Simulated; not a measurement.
## NaCuSe: all-electron results

```xyz
6
Lattice="4.1000 0.0000 0.0000 0.0000 4.1000 0.0000 0.0000 0.0000 6.8200" Properties=species:S:1:pos:R:3 pbc="T T T"
Na    2.0500    0.0000    1.0298
Na    0.0000    2.0500    5.7902
Cu    0.0000    0.0000    3.4100
Cu    2.0500    2.0500    3.4100
Se    2.0500    0.0000    4.9309
Se    0.0000    2.0500    1.8891
```

Atoms are numbered in the order listed.

The cell is COD entry 7221370, as deposited and not checked against the literature; nothing was relaxed.

Levels of theory: DFT, PBE, all-electron LAPW, scalar-relativistic; DFT, PBE, PAW with the program's default frozen-core files, scalar-relativistic.

For LAPW: a Γ-centred 8×8×5 k mesh, Fermi–Dirac smearing of 0.05 eV, basis error target 0.5 meV/atom, no spin polarisation. PAW takes a cutoff of 420 eV at this cell. The runs share mesh, smearing and spin set-up. Values come from LAPW unless marked.

```yaml
Pressure_at_this_cell: 0.28 GPa
Band_gap: none at this level of theory (metallic, semimetallic, or a small gap that the functional closes)
Stress_xx_yy_zz_compression_positive: 0.04, 0.04, 0.76 GPa
Largest_force: 0.214 eV/Å on Na1
Density_of_states_at_the_Fermi_level_0.2_eV_bin: 0.00 states/eV per cell
Löwdin_charges_with_0.41_e_of_the_cell_spilling_out_of_the_atomic_basis_so_their_sizes_and_signs_hang_on_that_basis: Na1 0.61, Cu3 0.50, Se5 -0.90 e
Bader_charges_from_the_PAW_run: Na1 +0.81, Cu3 +0.26, Se5 -1.07 e
Volume_per_atom: 19.11 Å³
```

Run times: of two timed runs behind this (inputs of 6 atoms), the shorter took 54 s of wall time and the longer 1.7 min, on 2 threads (processor not recorded). The program was a development build.
